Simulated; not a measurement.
Crystal: ThSi2.

```
Th Si
1.0
     3.98500    0.00000    0.00000
    -1.99250    3.45111    0.00000
     0.00000    0.00000    4.22000
Th Si
1 2
Direct
  0.00000 0.00000 0.00000
  0.66667 0.33333 0.50000
  0.33333 0.66667 0.50000
```

Base run:

```yaml
Program: an electronic-structure code
Functional: PBEsol
Potentials_or_basis: all-electron LAPW, scalar-relativistic
Cutoff: 211 eV (chosen from the basis error)
Basis_error_allowed: 0.002 eV/atom
k_mesh: 8 × 8 × 6
Occupations: fermi-dirac, width 0.05 eV
Spin: no spin polarisation
```

Its results: pressure 3.5 GPa.

Question: The run is repeated on the same cell with these changes: functional from PBEsol to LDA. What comes out?

Answer: Pressure 1.5 GPa.

LDA binds more tightly than PBEsol, so the same cell stands under less pressure.

Time and hardware: of two timed runs behind this (inputs of 3 atoms), the shorter took 6 s of wall time and the longer 6.3 s, on 4 threads of AMD EPYC 7R43 (Zen 3). The hosts were shared, and the program was a development build.
